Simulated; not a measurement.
Here is a calculation.

input.yaml

```yaml
crystal:
  lattice:
    - [1.58090606, -4.24111568, 0.0]
    - [1.58090606, 4.24111568, 0.0]
    - [0.0, 0.0, 3.0951265]
  atoms:
    - { symbol: W, position: [0.14461477, 0.85538523, 0.25] }
    - { symbol: W, position: [0.85538523, 0.14461477, 0.75] }
    - { symbol: B, position: [0.43897816, 0.56102184, 0.25] }
    - { symbol: B, position: [0.56102184, 0.43897816, 0.75] }
hamiltonian:
  xc: pbesol
  pseudopotentials: { kind: paw }
  dispersion: d4
kpoints:
  mp_grid: { grid: [9, 9, 9] }
scf:
  occupations: { method: fermi_dirac, width: 0.05 }
output:
  forces: true
  stress: true
  eigenvalues: true
relax:
  f_tol: 0.01
  max_steps: 40
  cell: { stress_tol: 0.05 }
```

Potentials or basis: built-in PAW.

Launch:

```sh
$ dft run input.yaml --threads 2 --pin off --max-ram 5632MiB --backend cpu --events-out ev --progress --plain --runs-dir out
```

(1) What does it give for the band gap on the k mesh?

(2) Predict the space group after relaxing (to 0.05 Å).

(3) What does it give for the relaxed volume?

(4) What does it give for the relaxed cell?

Answers

(1) none (metal or under the smearing width).

(2) Cmcm (No. 63).

(3) 10.13 Å³/atom.

(4) a = 4.490 Å, b = 4.490 Å, c = 3.072 Å, α = 90.00°, β = 90.00°, γ = 139.12°.

Caveat: pairwise dispersion overbinds metals, which lowers pressure and volume; the PAW data sets come from PBE, with cores solved anew for the run's functional, which leaves a small shift of forces and pressure.

Time and hardware: the PBEsol+D4 cell relaxation behind this (4 atoms in its input) took 24 s of wall time on 2 threads of Arm Neoverse V1, with a peak memory of 0.4 GiB. The host was shared, so the time is rough. The program was a development build.
